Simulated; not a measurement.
# Al₃GaN₄: a line through an energy map

How does the energy of Al3GaN4 (P-43m, No. 215; 8 atoms in the cell) vary with equal normal strain along x, y and z, at equal engineering shear yz, xz and xy = 3.7 %?

Program: an electronic-structure code. Level of theory: DFT PBE, scalar-relativistic, plane waves, PAW. These are calculated values, not measurements.

16 further runs of the same task are left out: 16 set aside as unsound or not needed.

## (1) The system as given

Symmetry: P-43m, No. 215, cubic system. The conventional cell has a = 4.439 Å, b = 4.439 Å, c = 4.439 Å, α = 90.00°, β = 90.00°, γ = 90.00°. Around Al (site symmetry -42m) lie 4 N at 1.91 Å. Ga (site symmetry -43m) has 4 N at 1.97 Å as nearest neighbours. N (site symmetry 3m) has 3 Al at 1.91 Å and 1 Ga at 1.97 Å as nearest neighbours.

Coordinates:

```xyz
8
Lattice="4.4386 0.0000 0.0000 0.0000 4.4386 0.0000 0.0000 0.0000 4.4386" Properties=species:S:1:pos:R:3 pbc="T T T"
Al    2.2193    2.2193    0.0000
Al    2.2193    0.0000    2.2193
Al    0.0000    2.2193    2.2193
Ga    0.0000    0.0000    0.0000
N     3.3025    3.3025    1.1361
N     3.3025    1.1361    3.3025
N     1.1361    3.3025    3.3025
N     1.1361    1.1361    1.1361
```

It goes back to an entry of the Materials Project, which need not be the stable form.

It is the result of an earlier relaxation at this level (volume 10.93 Å³/atom; gap on the mesh: 3.31 eV).

## (2) What is varied

The energy is mapped over two homogeneous strains (x along [1 0 0], y along [0 1 0], z along [0 0 1] of the conventional cell).

- equal engineering shear yz, xz and xy: 7 values from −11.0 to 11.0 %
- equal normal strain along x, y and z: 7 values from −3 to 3 %

Nothing else is relaxed (fractional coordinates fixed). Energies count from the relaxed crystal. Points are written as (first, second).

## (3) The run at (3.7 %, −3 %)

input.yaml reads:

```yaml
crystal:
  lattice:
    - [4.3054281228, 0.0814480475, 0.0814480475]
    - [0.0814480475, 4.3054281228, 0.0814480475]
    - [0.0814480475, 0.0814480475, 4.3054281228]
  atoms:
    - { symbol: Al, position: [0.5, 0.5, 0.0] }
    - { symbol: Al, position: [0.5, 0.0, 0.5] }
    - { symbol: Al, position: [0.0, 0.5, 0.5] }
    - { symbol: Ga, position: [0.0, 0.0, 0.0] }
    - { symbol: "N", position: [0.7440500565, 0.7440500565, 0.2559499435] }
    - { symbol: "N", position: [0.7440500565, 0.2559499435, 0.7440500565] }
    - { symbol: "N", position: [0.2559499435, 0.7440500565, 0.7440500565] }
    - { symbol: "N", position: [0.2559499435, 0.2559499435, 0.2559499435] }
basis:
  ecutwfc: 520.0
kpoints:
  mp_grid: { grid: [6, 6, 6] }
hamiltonian:
  xc: pbe
scf:
  occupations: { method: gaussian, width: 0.05 }
output:
  forces: true
  stress: true
  eigenvalues: true
```

Command:

```
> dft run input.yaml --threads 2 --pin off --max-ram 4096MiB --backend cpu --events-out ev --progress --plain --runs-dir out
```

Log (excerpt; [...] marks lines left out):

```text
Warning: RAYON_NUM_THREADS=2 ignored (pool sized by the plan → 2); use --threads N
[...]
Pseudopotentials: kind: paw
Pseudopotential: Al, paw, valence charge 3, recommended cutoff 420 eV (normal), Al.paw
Pseudopotential: Ga, paw, valence charge 13, recommended cutoff 420 eV (normal), Ga.paw
Pseudopotential: N, paw, valence charge 5, recommended cutoff 420 eV (normal), N.paw
Functional definition: PBE
[...]
Crystal: 8 atoms, lattice volume = 79.724 Å³
Basis set: ecut = 520 eV, 2121 PW (Γ), exchange–correlation on 72×72×72 points (8 copies of the dense FFT grid, shifted against one another)
Bands: 29, of which v1, the nominal top of the filled ones, is band 21 counted from 1 (20 counted from 0)
Symmetry: 6 space group operations
Space group: R3m (ITA 160), of the structure as read, at distance tolerance 4.3e-5 Å
k-points: 32 of 216 (time reversal used)
[...]
SCF iter   1: F=—  HF=-6939.817730 eV  |F-HF|=—  |Δ(HF+E_count)|=         —  Δρ=1.57e-3  dr2=1.53e-3  ethr=1.77e-3  ⟨swp⟩=7.1  Hψ=4755  notcnv=0
[...]
SCF iter   6: F=-6939.817946 eV  HF=-6939.817946 eV  |F-HF|=3.71e-8  |Δ(HF+E_count)|=   1.04e-7  Δρ=9.53e-6  dr2=6.48e-8  ethr=2.38e-10  ⟨swp⟩=8.2  Hψ=4013  notcnv=0
[...]
SCF converged after 6 iterations
Free energy (F): -6939.817946 eV
[...]
E sigma→0 (E₀):  -6939.817946 eV
Fermi energy:    10.213015 eV
[...]
--- Forces (eV/Å), atoms counted from 1 ---
  atom   1  Al     0.38792074     0.38792074     0.41816158
  atom   2  Al     0.38792074     0.41816158     0.38792074
  atom   3  Al     0.41816158     0.38792074     0.38792074
  atom   4  Ga     0.42373904     0.42373904     0.42373904
  atom   5  N     -0.41589435    -0.41589435    -0.43934465
  atom   6  N     -0.41589435    -0.43934465    -0.41589435
  atom   7  N     -0.43934465    -0.41589435    -0.41589435
  atom   8  N     -0.34663916    -0.34663916    -0.34663916
[...]
--- Stress (GPa, compression-positive) ---
       21.858402      -9.454356      -9.454356
       -9.454356      21.858402      -9.454356
       -9.454356      -9.454356      21.858402
  P = ⅓ Tr σ = 21.8584 GPa (218.584 kbar)
--- Band table (eV; the first three rows and the last of 32) ---
  k-point 0: bands = ["-7.1687", "-5.2134", "-5.2134", "-5.0067", "-4.2018", "-4.2018", "-3.3709", "-3.2063", "-3.2063", "2.4847", "3.4336", "3.4336", "6.1599", "6.1642", "6.1642", "6.6311", "6.6311", "6.6316", "8.2475", "8.5706", "8.5706", "11.8544", "11.9795", "11.9795", "12.4355", [...]
[...]
```

It took 7.3 s on 2 threads of Intel Xeon at 2.50GHz (Skylake/Cascade Lake), shared host; peak memory 0.4 GiB.

That is 92 meV/atom from the zero.

## (4) Grid point (3.7 %, −2 %)

input.yaml, as its differences from that of step 3:

```diff
@@ -2,5 +2,5 @@
   lattice:
-    - [4.3054281228, 0.0814480475, 0.0814480475]
-    - [0.0814480475, 4.3054281228, 0.0814480475]
-    - [0.0814480475, 0.0814480475, 4.3054281228]
+    - [4.3498139797, 0.0814480475, 0.0814480475]
+    - [0.0814480475, 4.3498139797, 0.0814480475]
+    - [0.0814480475, 0.0814480475, 4.3498139797]
   atoms:
```

Command:

```
> dft run input.yaml --threads 2 --pin off --max-ram 4096MiB --backend cpu --events-out ev --progress --plain --runs-dir out
```

Log (excerpt; [...] marks lines left out):

```text
Warning: RAYON_NUM_THREADS=2 ignored (pool sized by the plan → 2); use --threads N
[...]
[... 5 set-up lines as earlier in the session ...]
[...]
Crystal: 8 atoms, lattice volume = 82.217 Å³
Basis set: ecut = 520 eV, 2205 PW (Γ), exchange–correlation on 72×72×72 points (8 copies of the dense FFT grid, shifted against one another)
Bands: 29, of which v1, the nominal top of the filled ones, is band 21 counted from 1 (20 counted from 0)
[... 2 set-up lines as earlier in the session ...]
k-points: 32 of 216 (time reversal used)
[...]
SCF converged after 6 iterations
Free energy (F): -6940.100570 eV
[...]
E sigma→0 (E₀):  -6940.100570 eV
Fermi energy:    9.824056 eV
[...]
--- Forces (eV/Å), atoms counted from 1 ---
  atom   1  Al     0.32109254     0.32109254     0.35139978
  atom   2  Al     0.32109254     0.35139978     0.32109254
  atom   3  Al     0.35139978     0.32109254     0.32109254
  atom   4  Ga     0.35138414     0.35138414     0.35138414
  atom   5  N     -0.34248642    -0.34248642    -0.37489641
  atom   6  N     -0.34248642    -0.37489641    -0.34248642
  atom   7  N     -0.37489641    -0.34248642    -0.34248642
  atom   8  N     -0.28513950    -0.28513950    -0.28513950
[...]
--- Stress (GPa, compression-positive) ---
       13.991642      -8.591484      -8.591484
       -8.591484      13.991642      -8.591484
       -8.591484      -8.591484      13.991642
  P = ⅓ Tr σ = 13.9916 GPa (139.916 kbar)
--- Band table (eV; the first three rows and the last of 32) ---
[... band rows left out ...]
[...]
```

It took 9.1 s on 2 threads of Intel Xeon at 2.50GHz (Skylake/Cascade Lake), shared host; peak memory 0.41 GiB.

On the map this point reads 57 meV/atom.

## (5) The run at (3.7 %, −1 %)

input.yaml, as its differences from that of step 4:

```diff
@@ -2,5 +2,5 @@
   lattice:
-    - [4.3498139797, 0.0814480475, 0.0814480475]
-    - [0.0814480475, 4.3498139797, 0.0814480475]
-    - [0.0814480475, 0.0814480475, 4.3498139797]
+    - [4.3941998367, 0.0814480475, 0.0814480475]
+    - [0.0814480475, 4.3941998367, 0.0814480475]
+    - [0.0814480475, 0.0814480475, 4.3941998367]
   atoms:
```

Command:

```
> dft run input.yaml --threads 2 --pin off --max-ram 4096MiB --backend cpu --events-out ev --progress --plain --runs-dir out
```

Log (excerpt; [...] marks lines left out):

```text
Warning: RAYON_NUM_THREADS=2 ignored (pool sized by the plan → 2); use --threads N
[...]
[... 5 set-up lines as earlier in the session ...]
[...]
Crystal: 8 atoms, lattice volume = 84.761 Å³
Basis set: ecut = 520 eV, 2253 PW (Γ), exchange–correlation on 72×72×72 points (8 copies of the dense FFT grid, shifted against one another)
Bands: 29, of which v1, the nominal top of the filled ones, is band 21 counted from 1 (20 counted from 0)
[... 1 set-up line as earlier in the session ...]
Space group: R3m (ITA 160), of the structure as read, at distance tolerance 4.4e-5 Å
k-points: 32 of 216 (time reversal used)
[...]
SCF converged after 6 iterations
Free energy (F): -6940.271052 eV
[...]
E sigma→0 (E₀):  -6940.271052 eV
Fermi energy:    9.442529 eV
[...]
--- Forces (eV/Å), atoms counted from 1 ---
  atom   1  Al     0.26005853     0.26005853     0.29032106
  atom   2  Al     0.26005853     0.29032106     0.26005853
  atom   3  Al     0.29032106     0.26005853     0.26005853
  atom   4  Ga     0.28579461     0.28579461     0.28579461
  atom   5  N     -0.27742255    -0.27742255    -0.31400965
  atom   6  N     -0.27742255    -0.31400965    -0.27742255
  atom   7  N     -0.31400965    -0.27742255    -0.27742255
  atom   8  N     -0.22740217    -0.22740217    -0.22740217
[...]
--- Stress (GPa, compression-positive) ---
        7.049324      -7.805288      -7.805288
       -7.805288       7.049324      -7.805288
       -7.805288      -7.805288       7.049324
  P = ⅓ Tr σ = 7.0493 GPa (70.493 kbar)
--- Band table (eV; the first three rows and the last of 32) ---
[... band rows left out ...]
[...]
```

It took 8.1 s on 2 threads of Intel Xeon at 2.50GHz (Skylake/Cascade Lake), shared host; peak memory 0.41 GiB.

That is 35 meV/atom from the zero.

## (6) Point (3.7 %, 0 %)

input.yaml, as its differences from that of step 5:

```diff
@@ -2,5 +2,5 @@
   lattice:
-    - [4.3941998367, 0.0814480475, 0.0814480475]
-    - [0.0814480475, 4.3941998367, 0.0814480475]
-    - [0.0814480475, 0.0814480475, 4.3941998367]
+    - [4.4385856936, 0.0814480475, 0.0814480475]
+    - [0.0814480475, 4.4385856936, 0.0814480475]
+    - [0.0814480475, 0.0814480475, 4.4385856936]
   atoms:
```

Command:

```
> dft run input.yaml --threads 2 --pin off --max-ram 4096MiB --backend cpu --events-out ev --progress --plain --runs-dir out
```

Log (excerpt; [...] marks lines left out):

```text
Warning: RAYON_NUM_THREADS=2 ignored (pool sized by the plan → 2); use --threads N
[...]
[... 5 set-up lines as earlier in the session ...]
[...]
Crystal: 8 atoms, lattice volume = 87.358 Å³
Basis set: ecut = 520 eV, 2361 PW (Γ), exchange–correlation on 72×72×72 points (8 copies of the dense FFT grid, shifted against one another)
Bands: 29, of which v1, the nominal top of the filled ones, is band 21 counted from 1 (20 counted from 0)
[... 2 set-up lines as earlier in the session ...]
k-points: 32 of 216 (time reversal used)
[...]
SCF converged after 6 iterations
Free energy (F): -6940.338909 eV
[...]
E sigma→0 (E₀):  -6940.338909 eV
Fermi energy:    9.028797 eV
[...]
--- Forces (eV/Å), atoms counted from 1 ---
  atom   1  Al     0.20429884     0.20429884     0.23457008
  atom   2  Al     0.20429884     0.23457008     0.20429884
  atom   3  Al     0.23457008     0.20429884     0.20429884
  atom   4  Ga     0.22645227     0.22645227     0.22645227
  atom   5  N     -0.21997563    -0.21997563    -0.25648435
  atom   6  N     -0.21997563    -0.25648435    -0.21997563
  atom   7  N     -0.25648435    -0.21997563    -0.21997563
  atom   8  N     -0.17321609    -0.17321609    -0.17321609
[...]
--- Stress (GPa, compression-positive) ---
        0.938153      -7.088377      -7.088377
       -7.088377       0.938153      -7.088377
       -7.088377      -7.088377       0.938153
  P = ⅓ Tr σ = 0.9382 GPa (9.382 kbar)
--- Band table (eV; the first three rows and the last of 32) ---
[... band rows left out ...]
[...]
```

Wall time 8.5 s (2 threads of Intel Xeon at 2.50GHz (Skylake/Cascade Lake), shared host); peak memory 0.42 GiB.

On the map this point reads 27 meV/atom.

## (7) Point (3.7 %, 1 %)

input.yaml, as its differences from that of step 6:

```diff
@@ -2,5 +2,5 @@
   lattice:
-    - [4.4385856936, 0.0814480475, 0.0814480475]
-    - [0.0814480475, 4.4385856936, 0.0814480475]
-    - [0.0814480475, 0.0814480475, 4.4385856936]
+    - [4.4829715505, 0.0814480475, 0.0814480475]
+    - [0.0814480475, 4.4829715505, 0.0814480475]
+    - [0.0814480475, 0.0814480475, 4.4829715505]
   atoms:
```

Command:

```
> dft run input.yaml --threads 2 --pin off --max-ram 4096MiB --backend cpu --events-out ev --progress --plain --runs-dir out
```

Log (excerpt; [...] marks lines left out):

```text
Warning: RAYON_NUM_THREADS=2 ignored (pool sized by the plan → 2); use --threads N
[...]
[... 5 set-up lines as earlier in the session ...]
[...]
Crystal: 8 atoms, lattice volume = 90.006 Å³
Basis set: ecut = 520 eV, 2427 PW (Γ), exchange–correlation on 72×72×72 points (8 copies of the dense FFT grid, shifted against one another)
Bands: 29, of which v1, the nominal top of the filled ones, is band 21 counted from 1 (20 counted from 0)
[... 1 set-up line as earlier in the session ...]
Space group: R3m (ITA 160), of the structure as read, at distance tolerance 4.5e-5 Å
k-points: 32 of 216 (time reversal used)
[...]
SCF converged after 6 iterations
Free energy (F): -6940.312975 eV
[...]
E sigma→0 (E₀):  -6940.312975 eV
Fermi energy:    8.585169 eV
[...]
--- Forces (eV/Å), atoms counted from 1 ---
  atom   1  Al     0.15342109     0.15342109     0.18375925
  atom   2  Al     0.15342109     0.18375925     0.15342109
  atom   3  Al     0.18375925     0.15342109     0.15342109
  atom   4  Ga     0.17283058     0.17283058     0.17283058
  atom   5  N     -0.16938228    -0.16938228    -0.20224294
  atom   6  N     -0.16938228    -0.20224294    -0.16938228
  atom   7  N     -0.20224294    -0.16938228    -0.16938228
  atom   8  N     -0.12245916    -0.12245916    -0.12245916
[...]
--- Stress (GPa, compression-positive) ---
       -4.424311      -6.434426      -6.434426
       -6.434426      -4.424311      -6.434426
       -6.434426      -6.434426      -4.424311
  P = ⅓ Tr σ = -4.4243 GPa (-44.243 kbar)
--- Band table (eV; the first three rows and the last of 32) ---
[... band rows left out ...]
[...]
```

Wall time 8.7 s (2 threads of Intel Xeon at 2.50GHz (Skylake/Cascade Lake), shared host); peak memory 0.41 GiB.

That is 30 meV/atom from the zero.

## (8) Results

| equal normal strain along x, y and z (%) | step | energy (meV/atom) | slope (meV/atom per %) | pressure (GPa) | band gap on the k-mesh (eV) | largest force on an atom (eV/Å) |
| --- | --- | --- | --- | --- | --- | --- |
| −3 | 3 | 92 | −43 | 21.9 | 3.28 | 0.73 |
| −2 | 4 | 57 | −28 | 14.0 | 3.27 | 0.61 |
| −1 | 5 | 35 | −15 | 7.0 | 3.24 | 0.50 |
| 0 | 6 | 27 | −2 | 0.9 | 3.11 | 0.40 |
| 1 | 7 | 30 | 9 | −4.4 | 2.90 | 0.31 |
| 2 | – | 44 | 19 | −9.1 | 2.69 | 0.23 |
| 3 | – | 68 | 28 | −13.2 | 2.48 | 0.16 |

Energies count from the relaxed crystal. Rows without a step come from runs not printed here or follow by symmetry. Slopes come from the forces (and the stress, where the cell changes), not from differences of energies.

**Reading.** Along the line the energy is lowest at 0 %, 27 meV/atom from the zero. Energies and slopes round the minimum, fitted together, put the minimum at 0.2 %, with a curvature of about 11 meV/atom per %². Divided by the reference volume, that is a stiffness of about 1700 GPa for this pattern of strain, with the ions clamped. The highest point computed, at −3 %, lies 65 meV/atom above the lowest. This is one cut through a surface in two coordinates; the map's lowest point lies off it.

These are semilocal Kohn-Sham gaps, which aren't the measured quantity. Such gaps usually fall short of the measured ones.
